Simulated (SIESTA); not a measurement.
MnNi3 under changes of volume

One of the cells (11.596 Å³/atom); the others are scaled copies at fixed shape and fractional positions:

```
CELL_PARAMETERS angstrom
3.59300 0.00000 0.00000
0.00000 3.59300 0.00000
0.00000 0.00000 3.59300
ATOMIC_POSITIONS crystal
Ni 0.50000 0.50000 0.00000
Ni 0.50000 0.00000 0.50000
Ni 0.00000 0.50000 0.50000
Mn 0.00000 0.00000 0.00000
```

- Program: SIESTA 5.4.2
- Functional: LDA
- Potentials or basis: PseudoDojo 0.4 standard (LDA files)
- Basis: DZP (energy shift 0.003 Ry; two zetas on semicore shells)
- Grid cutoff: 800 Ry
- Energy shift: 0.003 Ry
- k mesh: 5 × 5 × 5
- Occupations: fermi-dirac, width 0.05 eV
- Spin: collinear spin, ferromagnetic start
- Starting moments: [1.0, 1.0, 1.0, 4.0] μB

```tsv
volume (Å³/atom)	energy over the lowest point (meV/atom)	pressure (GPa)	moment (μB per cell)
10.900	0.00	-12.4	4.24
11.132	20.14	-16.0	4.39
11.364	45.48	-19.2	4.52
11.596	75.20	-22.0	4.64
11.828	108.67	-24.3	4.77
12.060	145.29	-26.3	4.91
12.292	?	?	?
```

Problem. What does the run at 12.292 Å³/atom give?

Solution. Energy over the lowest point 184.61 meV/atom; pressure -28.1 GPa; moment 5.05 μB per cell.

Worked out: A Birch-Murnaghan fit of order 3 (a polynomial in V^(-2/3)) to the other rows has no minimum within the range. It gives 184.55 meV/atom at 12.292 Å³/atom, against the run's 184.61, and -dE/dV = -27.9 GPa, against -28.1. A straight line through the other rows of the moment, of slope 0.568 μB per Å³/atom, extrapolates to 5.04 μB, against the run's 5.05.

Energies are extrapolated to zero smearing.

Caveats: short orbitals over semicore shells can move pressures by several GPa; the basis of atomic orbitals isn't converged, which shifts pressures, moduli and gaps.

Time and hardware: 7 timed runs behind this (LDA single point; inputs of 4 atoms) took 2.3 to 2.8 min of wall time each (median 2.7 min), on one thread of Arm Neoverse V1. Launch command of the longest: `siesta < MnNi3.fdf > MnNi3.out 2>&1`. The hosts were shared with other jobs, which can slow a run.
